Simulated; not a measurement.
## LiPt

```xyz
2
Lattice="2.7280 0.0000 0.0000 -1.3640 2.3625 0.0000 0.0000 0.0000 4.2260" Properties=species:S:1:pos:R:3 pbc="T T T"
Li    0.0000    0.0000    2.1130
Pt    1.3640    0.7875    0.0000
```

Atoms are numbered in the order listed.

The cell is COD entry 1523302, as deposited and not checked against the literature; nothing was relaxed.

Spin polarisation is left out, and whether a magnetic state lies lower isn't shown here.

No spin–orbit coupling, which matters for the heavy atoms here.

Methods: DFT, PBEsol, all-electron LAPW, scalar-relativistic; DFT, PBEsol, PAW with the program's default frozen-core files, scalar-relativistic.

For LAPW: a Γ-centred 17×17×10 k mesh, Fermi–Dirac smearing of 0.03 eV, basis error target 0.5 meV/atom, no spin polarisation. PAW takes a cutoff of 420 eV at this cell (files made with PBE, cores remade for this functional). The runs share mesh, smearing and spin set-up. Values come from LAPW unless marked.

```
Pressure at this cell                                                                                                  : -1.63 GPa
Band gap                                                                                                               : none: with an odd electron count and no spin polarisation the bands can't all be full, a metal in this set-up (spin order or a larger cell could open a gap)
Stress xx, yy, zz (compression positive)                                                                               : -2.10, -2.10, -0.68 GPa
Density of states at the Fermi level (0.2 eV bin)                                                                      : 0.60 states/eV per cell
Löwdin charges (with 0.20 e of the cell spilling out of the atomic basis, so their sizes and signs hang on that basis) : Li1 0.41, Pt2 -0.21 e
Bader charges (from the PAW run)                                                                                       : Li1 +0.84, Pt2 -0.84 e
Volume per atom                                                                                                        : 91.9 bohr³
```

Of two timed runs behind this (inputs of 2 atoms), the shorter took 26 s of wall time and the longer 1.8 min, on one thread of Arm Neoverse V1. Launch command: `dft run input.yaml --threads 1 --pin off --max-ram 3072MiB --backend cpu --events-out ev --progress --plain --runs-dir out`. The hosts were shared with other jobs. The program was a development build.
